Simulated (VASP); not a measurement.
A calculation with VASP 6.6.1 of SiRu (native input, structure from a POSCAR):

Contents of INCAR:

```
SYSTEM = SiRu
  PREC = Accurate
  ENCUT = 520
  EDIFF = 1E-6
  ISMEAR = 0
  SIGMA = 0.02
  LREAL = .False.
  LASPH = .True.
  NELM = 80
  ALGO = Normal
  ISIF = 2
  LWAVE = .False.
  LCHARG = .True.
  GGA = PE
  LELF = .True.
  LVHAR = .True.
  NBANDS = 16
```

Contents of KPOINTS:

```
Automatic mesh
0
Gamma
  9 9 9
  0 0 0
```

POSCAR

```
SiRu
1.0
    2.9161240700      0.0000000000      0.0000000000
    0.0000000000      2.9161240700      0.0000000000
    0.0000000000      0.0000000000      2.9161240700
Ru Si
1 1
Cartesian
    0.0000000000      0.0000000000      0.0000000000
    1.4580620350      1.4580620350      1.4580620350
```

Potentials or basis: VASP PAW PBE potentials, release 64 (Ru_pv, Si).

Launch:

```bash
$ cat potpaw_PBE.64/Ru_pv/POTCAR potpaw_PBE.64/Si/POTCAR > POTCAR
$ mpirun -np 1 vasp_std > vasp.out
```

The cell comes from a database or a generator and needn't be the stable form of this composition.

Write the same calculation in another form: ASE script, structure by space group and Wyckoff sites.

As run:

File run.py:

```python
from ase.calculators.vasp import Vasp
from ase.dft.bandgap import bandgap
from ase.spacegroup import crystal

atoms = crystal(
    ['Ru', 'Si'],
    basis=[[0.0, 0.0, 0.0], [0.5, 0.5, 0.5]],
    spacegroup=221,
    setting=1,
    cellpar=[2.91612407, 2.91612407, 2.91612407, 90.0, 90.0, 90.0],
    primitive_cell=True,
)
calc = Vasp(
    directory='calc',
    xc='pbe',
    pp='PBE',
    setups='recommended',
    prec='Accurate',
    encut=520,
    ediff=1e-06,
    ismear=0,
    sigma=0.02,
    lreal=False,
    lasph=True,
    nelm=100,
    algo='Normal',
    isif=2,
    lwave=False,
    lcharg=False,
    kpts=[9, 9, 9],
    gamma=True,
    nbands=16,
)
atoms.calc = calc

print('energy (eV):', atoms.get_potential_energy())
print('free energy (eV):', atoms.get_potential_energy(force_consistent=True))
print('forces (eV/A):')
print(atoms.get_forces())
print('stress (eV/A^3, Voigt):', atoms.get_stress())
print('Fermi level (eV):', calc.get_fermi_level())
gap, top, bottom = bandgap(calc)
print('band gap (eV):', gap, 'from (spin, k, band)', top, 'to', bottom)
```

Potentials or basis: VASP PAW PBE potentials, release 64 (Ru_pv, Si).

Command:

```bash
$ python run.py
```

Both were run:

|  | native input, structure from a POSCAR | ASE script, structure by space group and Wyckoff sites |
| --- | --- | --- |
| Pressure | 5.8 GPa | 5.8 GPa |
| Band gap on the k mesh | none (metal or under the smearing width) | none (metal or under the smearing width) |

Keys that steer only the numerical path or the files written may differ.

Cost: of two timed runs behind this (PBE single point; inputs of 2 atoms), the shorter took 7 s of wall time and the longer 12 s, on one MPI rank of AMD EPYC 9R45 (Zen 5). The hosts were shared with other jobs.
